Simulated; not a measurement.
Write the native input for the program that does the following.

```
Task                : relaxation of cell and atoms
Functional          : PBE
Potentials or basis : built-in PAW
Cutoff              : 420 eV (not typed: the program's choice for these potentials)
k mesh              : 11 × 11 × 6
Occupations         : fermi-dirac, width 0.05 eV
Spin                : no spin polarisation
```

The system is MoPt.

```xyz
2
Lattice="2.8215 0.0000 0.0000 -1.4107 2.4435 0.0000 0.0000 0.0000 4.5271" Properties=species:S:1:pos:R:3 pbc="T T T"
Pt    0.0000    1.6290    2.2635
Mo    1.4107    0.8145    0.0000
```

The cell comes from a database or a generator and needn't be the stable form of this composition.

The input as run:

input.yaml

```yaml
crystal:
  lattice:
    - [2.8214747274, 0.0, 0.0]
    - [-1.4107373637, 2.44346879, 0.0]
    - [0.0, 0.0, 4.527088]
  atoms:
    - { symbol: Pt, position: [0.3333333333, 0.6666666667, 0.5] }
    - { symbol: Mo, position: [0.6666666667, 0.3333333333, 0.0] }
hamiltonian:
  xc: pbe
  pseudopotentials: { kind: paw }
kpoints:
  mp_grid: { grid: [11, 11, 6] }
scf:
  occupations: { method: fermi_dirac, width: 0.05 }
output:
  forces: true
  stress: true
  eigenvalues: true
relax:
  f_tol: 0.01
  max_steps: 40
  cell: { stress_tol: 0.05 }
```

Potentials or basis: built-in PAW.

Launch:

```console
$ dft run input.yaml --threads 2 --pin off --max-ram 5632MiB --backend cpu --events-out ev --progress --plain --runs-dir out
```

It gave:

- Relaxed volume: 15.49 Å³/atom
- Relaxed cell: a = 2.810 Å, b = 2.810 Å, c = 4.529 Å, α = 90.00°, β = 90.00°, γ = 120.00°
- Space group after relaxing (to 0.05 Å): P-6m2 (No. 187)
- Energy gained by relaxing: 0.8 meV/atom
- Ionic steps: 4
- Pressure after relaxing: 0.0 GPa
- Band gap on the k mesh: none (metal or under the smearing width)

Caveat: the plane-wave basis is chosen anew once the cell has moved, so the energies of steps on either side of that aren't comparable.

Wall time 8.6 s on 2 threads of Arm Neoverse V2, on a shared host, peak memory 0.35 GiB.
